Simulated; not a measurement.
# Which way does GaAs + YP ⇌ GaP + YAs run?

Plane-wave DFT with scalar-relativistic PAW potentials, cutoff 420 eV, Γ-centred meshes chosen by cell and gap, Gaussian smearing with energies taken to zero width. Every cell was relaxed (cell and atoms) in a run of its own, within the symmetry of its start. Functional: PBEsol.

Total energies hold large constants for each element; a whole number of eV per atom of each element is taken off below, which cancels in a balanced reaction.

| compound | lowest structure computed | structures tried | V (Å³/atom) | gap on mesh (eV) | E (eV per formula unit, common shift removed) |
| --- | --- | --- | --- | --- | --- |
| GaAs | F-43m | 2 | 22.64 | 0.43 | -0.8589 |
| YP | Fm-3m | 3 | 21.99 | 0.00 | -3.4853 |
| GaP | F-43m | 3 | 20.10 | 1.47 | -1.0570 |
| YAs | Fm-3m | 1 | 23.74 | 0.00 | -3.2813 |

Task: Work out the reaction energy at 0 K.

Result: ΔE = E(GaP) + E(YAs) − E(GaAs) − E(YP) = 0.006 eV, or 0.6 kJ per mole of reaction (1.5 meV/atom). That is within the noise of separate runs, so no side is favoured. All four are computed as solids; where they are solids at ordinary conditions entropy changes little. A lower structure that wasn't tried would shift the value, and mixed crystals may lie lower than either side.

Cost: 4 timed runs behind this (PBEsol cell relaxation; inputs of 2 atoms) took 6.9 to 16 s of wall time each, on 1 to 4 threads of various AMD EPYC and Intel Xeon processors (where recorded). Launch command of the longest: `dft run input.yaml --threads 1 --pin off --max-ram 2560MiB --backend cpu --events-out ev --progress --plain --runs-dir out`. Some hosts were shared with other jobs. The program was a development build.
